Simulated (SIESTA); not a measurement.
The system is SnSb (Stistaite).

```
Sb Sn
1.0
     2.15341    1.24327    3.57375
    -2.15341    1.24327    3.57375
     0.00000   -2.48655    3.57375
Sb Sn
1 1
Direct
  0.50000 0.50000 0.50000
  0.00000 0.00000 0.00000
```

Program: SIESTA 5.4.2. Alike in all runs: no spin polarisation; cell as given; smearing fermi-dirac 0.05 eV; grid cutoff 500 Ry.

**Question.** Order these runs on this cell by their pressure, lowest first.
A. level PBE; potentials or basis PseudoDojo 0.4 standard (PBE files), SZ (energy shift 0.01 Ry); k mesh 8 × 8 × 8; energy shift 0.01 Ry
B. level LDA; potentials or basis PseudoDojo 0.4 standard (LDA files), DZP (energy shift 0.002 Ry); k mesh 8 × 8 × 8; energy shift 0.002 Ry
C. level PBE; potentials or basis PseudoDojo 0.4 standard (PBE files), DZP (energy shift 0.002 Ry); k mesh 6 × 6 × 6; broadening (eV) 0.1 eV; window to (eV) 40 eV; optical mesh offset true; energy shift 0.002 Ry

**Answer.** B (-0.9 GPa), C (3.1 GPa), A (4.7 GPa).

Caveats: the basis of atomic orbitals isn't converged, which shifts pressures, moduli and gaps; semicore shells carry a single zeta, which can move pressures by several GPa and volumes by a few percent (some runs); the basis holds too few empty states to meet the f-sum rule, so the spectrum is short of weight at high energy (some runs).

Time and hardware: 3 timed runs behind this (inputs of 2 atoms) took 5.2 to 43 s of wall time each, on one thread of Arm Neoverse V1 or Arm Neoverse V2. Among them: PBE band structure, 5.2 s; LDA band structure, 39 s. Launch command of the longest: `siesta SnSb.fdf > SnSb.out 2>&1`. This isn't a like-for-like benchmark. The hosts were shared with other jobs.
